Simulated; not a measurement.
ZrO2:

```xyz
12
Lattice="5.2600 0.0000 0.0000 0.0000 5.0680 0.0000 0.0000 0.0000 5.0770" Properties=species:S:1:pos:R:3 pbc="T T T"
Zr    2.7878    3.7148    1.2692
Zr    2.4722    1.3532    3.8077
Zr    0.1578    1.3532    1.2692
Zr    5.1022    3.7148    3.8077
O     3.8345    2.3465    2.5385
O     1.4255    2.7215    0.0000
O     1.2045    2.7215    2.5385
O     4.0555    2.3465    0.0000
O     4.5289    4.7234    2.0003
O     0.7311    0.3446    4.5388
O     1.8989    0.3446    2.0003
O     3.3611    4.7234    4.5388
```

Measurements of this composition are mostly on another form, of space group No. 14.

Base run:

```yaml
Program: an electronic-structure code
Functional: revPBE
Potentials_or_basis: built-in PAW
Cutoff: "420 eV (not typed: the program's choice for these potentials)"
k_mesh: 4 × 4 × 4
Occupations: fermi-dirac, width 0.05 eV
Spin: no spin polarisation
```

Its results: band gap on the k mesh 3.91 eV, indirect (least direct gap 4.04 eV); pressure 9.5 GPa; largest force 0.245 eV/Å.

Problem. The run is repeated on the same cell with these changes: functional from revPBE to r2SCAN; cutoff from 420 eV (not typed: the program's choice for these potentials) to 500 eV (not typed: the program's choice for these potentials). What comes out?

Solution. Band gap on the k mesh 4.40 eV, indirect (least direct gap 4.52 eV); pressure 2.5 GPa; largest force 0.230 eV/Å.

r2SCAN gives the wider gap, since meta-GGAs in the generalised Kohn-Sham scheme recover part of the derivative discontinuity.

Caveats: the PAW data sets come from PBE, with cores solved anew for the run's functional, which leaves a small shift of forces and pressure.

Wall times with 12 atoms in the input: revPBE band structure, 43 s; r2SCAN band structure, 47 s. They ran on 4 threads of Arm Neoverse V2. Launch command: `dft run input.yaml --threads 4 --pin off --max-ram 11264MiB --backend cpu --events-out ev --progress --plain --runs-dir out`. Each time covers all that its run computed. The hosts were shared with other jobs. The program was a development build.
